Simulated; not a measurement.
## LaAl₂Ge₂

**What was measured.** A cell as deposited of trigonal LaAl2Ge2 (space group P-3m1), temperature not stated, from the Crystallography Open Database (2002), has a, c = 4.297, 7.013 Å and 22.43 Å³/atom.

The computed numbers are results of PBE, scalar-relativistic (no spin polarisation) in a plane-wave PAW code at 420 eV, Γ-centred 8×8×4 mesh, 0.05 eV Gaussian smearing; PAW files: the program's generated set soft_2.

```cif
data_structure
_symmetry_space_group_name_H-M 'P 1'
_symmetry_Int_Tables_number 1
_cell_length_a 4.3224
_cell_length_b 4.3224
_cell_length_c 7.0415
_cell_angle_alpha 90.000
_cell_angle_beta 90.000
_cell_angle_gamma 120.000
_cell_volume 113.93
loop_
_atom_site_label
_atom_site_type_symbol
_atom_site_fract_x
_atom_site_fract_y
_atom_site_fract_z
_atom_site_occupancy
La1 La 0.00000 0.00000 0.00000 1
Al1 Al 0.33333 0.66667 0.63820 1
Al2 Al 0.66667 0.33333 0.36180 1
Ge1 Ge 0.33333 0.66667 0.27007 1
Ge2 Ge 0.66667 0.33333 0.72993 1
```

The chain of runs began from a cell as deposited in COD, expanded in volume.

The geometry was relaxed with PBE and stays fixed; the gap of the first row includes a band path, the others are on their meshes. A negative pressure means that the level wants a smaller cell.

```csv
level,k-mesh,gap (eV),P (GPa),f electrons (Löwdin),rough cost (core-min)
PBE,8×8×4,metal,0.0,0.21,–
```

(1) And under r²SCAN (8×8×4, 500 eV): gap, pressure?

(2) Give the gap and the pressure for PBEsol (8×8×4).

(3) What do the gap and the pressure become under PBE with spin–orbit coupling (8×8×4)?

(4) Give the gap and the pressure for LDA (8×8×4).

Answers:

(1) Gap zero (metallic), pressure -1.1 GPa; cost roughly 50 core-seconds.

(2) Gap zero (metallic), pressure -2.5 GPa; cost roughly 20 core-seconds.

(3) Gap zero (metallic), pressure 0.0 GPa; cost of the order of 2.2 core-minutes.

(4) Gap zero (metallic), pressure -4.2 GPa; cost of the order of 21 core-seconds.

**Why the levels differ.**

To first order a pressure P at this geometry moves the equilibrium volume by ΔV/V ≈ P/B0, with B0 = 68 GPa from PBE's equation of state: r²SCAN −1.06/67.6 = −1.6 %, about 22.4 Å³/atom; PBEsol −2.47/67.6 = −3.7 %, about 22.0 Å³/atom; LDA −4.21/67.6 = −6.2 %, about 21.4 Å³/atom (from 22.79). These are estimates, not relaxations, and those over 6 % overshoot where the cell shrinks, since it stiffens.

The database's cell has 22.43 Å³/atom; among these estimates r²SCAN comes closest.

The pressures rise from LDA over PBEsol to PBE. The gradient terms favour an uneven density and so weaken the binding; PBEsol's are smaller than PBE's, and LDA has none.

**Comparison.** The computed cell (4.322, 7.041 Å, 22.79 Å³/atom) differs from the database's by +1.6 % in volume, about +0.5 % in length. PBE usually overestimates volumes by a few per cent. The static lattice also lacks zero-point motion and thermal expansion, roughly 0.8 to 2.0 % in volume at 300 K (room temperature assumed) by Grüneisen's rule, γ·3k_BT/(B0·V0) with γ of 1 to 2.5, so its own overestimate is larger than the figure.

The cell is a metal with an odd number of electrons, and spin polarisation wasn't tried.

Pressures are a third of the stress tensor's trace; costs are rough, on shared cores (Intel(R) Xeon(R) Processor @ 2.50GHz (Skylake/Cascade Lake)).
